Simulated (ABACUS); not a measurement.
**MnAu under changes of volume**

One of the cells (16.503 Å³/atom); the others are scaled copies at fixed shape and fractional positions:

```xyz
2
Lattice="3.2078 0.0000 0.0000 0.0000 3.2078 0.0000 0.0000 0.0000 3.2078" Properties=species:S:1:pos:R:3 pbc="T T T"
Au    0.0000    0.0000    0.0000
Mn    1.6039    1.6039    1.6039
```

The cell comes from a database or a generator and needn't be the stable form of this composition.

- Program: ABACUS 3.10.1
- Functional: PBE
- Potentials or basis: PseudoDojo NC SR 0.4.1 PBE standard
- Cutoff: 1320 eV
- Density cutoff: 5279 eV
- Basis: plane waves
- k mesh: 8 × 8 × 8
- Occupations: fermi-dirac, width 0.05 eV
- Spin: collinear spin, ferromagnetic start
- Starting moments: [0.0, 4.0] μB

```tsv
volume (Å³/atom)	energy over the lowest point (meV/atom)	pressure (GPa)	moment (μB per cell)
15.513	31.69	9.4	3.96
15.843	15.83	6.3	4.01
16.173	5.71	3.7	4.07
16.503	0.60	1.3	4.13
16.834	0.00	-0.8	4.18
17.164	?	?	?
17.494	10.99	-4.6	4.24
```

**Question.** What does the run at 17.164 Å³/atom give?

**Answer.** Energy over the lowest point 3.54 meV/atom; pressure -2.8 GPa; moment 4.22 μB per cell.

Worked out: A Birch-Murnaghan fit of order 3 (a polynomial in V^(-2/3)) to the other rows has its minimum at 16.71 Å³/atom with B0 = V·E''(V) = 106 GPa and B' = 4.1. It gives 3.64 meV/atom at 17.164 Å³/atom, against the run's 3.54, and -dE/dV = -2.7 GPa, against -2.8. A parabola through the other rows of the moment, of slope 0.107 μB per Å³/atom there, gives 4.21 μB, against the run's 4.22.

Energies are extrapolated to zero smearing.

Timing: 7 timed runs behind this (PBE equation of state; inputs of 2 atoms) took 39 to 44 s of wall time each (median 42 s), on 4 MPI ranks of Intel Xeon Platinum 8259CL (Skylake/Cascade Lake). Launch command: `OMP_NUM_THREADS=1 mpirun -np 4 abacus > log`. The hosts were shared, so the times are rough.
